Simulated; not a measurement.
# ZnCdSeS (P3m1): equation of state

How stiff is ZnCdSeS in PBE, and what volume does it want? The cell is scaled to several volumes.

Program: an electronic-structure code. These are calculated values, not measurements. Logs are shortened: lines on timing, memory, paths and dates and some standing lists are left out, and cuts for length are marked.

### Step 1. The structure

Symmetry: P3m1, No. 156, trigonal system. Conventional cell: a = 4.108 Å, b = 4.108 Å, c = 6.828 Å, α = 90.00°, β = 90.00°, γ = 120.00°. Cd (site symmetry 3m) has 1 S at 2.56 Å and 3 Se at 2.62 Å as nearest neighbours. Around Se (site symmetry 3m) lie 1 Zn at 2.49 Å and 3 Cd at 2.62 Å. Around Zn (site symmetry 3m) lie 3 S at 2.46 Å and 1 Se at 2.49 Å. S (site symmetry 3m) has 3 Zn at 2.46 Å and 1 Cd at 2.56 Å as nearest neighbours.

The cell comes from a database or a generator and needn't be the stable form of this composition.

### Step 2. Equation of state, PBE

Potentials or basis: all-electron LAPW, scalar-relativistic.

This step only gathers the single runs of the series.

What came out:

```
Equilibrium volume                        : 24.74 Å³/atom
Bulk modulus at fixed shape and positions : 55 GPa
Pressure derivative of the bulk modulus   : 4.6
```

Energy against volume, from the lowest point:
```tsv
volume (Å³/atom)	energy (meV/atom)
23.444	12.65
23.943	4.46
24.442	0.39
24.940	0.00
25.439	2.90
25.938	8.74
26.437	17.20
```

Caveat: the cell was scaled at fixed shape and fractional positions, which overstates the stiffness of a crystal with free parameters, most of all of layers and chains.

Timing: a run of the PBE equation of state behind this (4 atoms in its input) took 6.9 min (wall time) on 2 threads of Arm Neoverse V1. The host was shared, and the program was a development build.
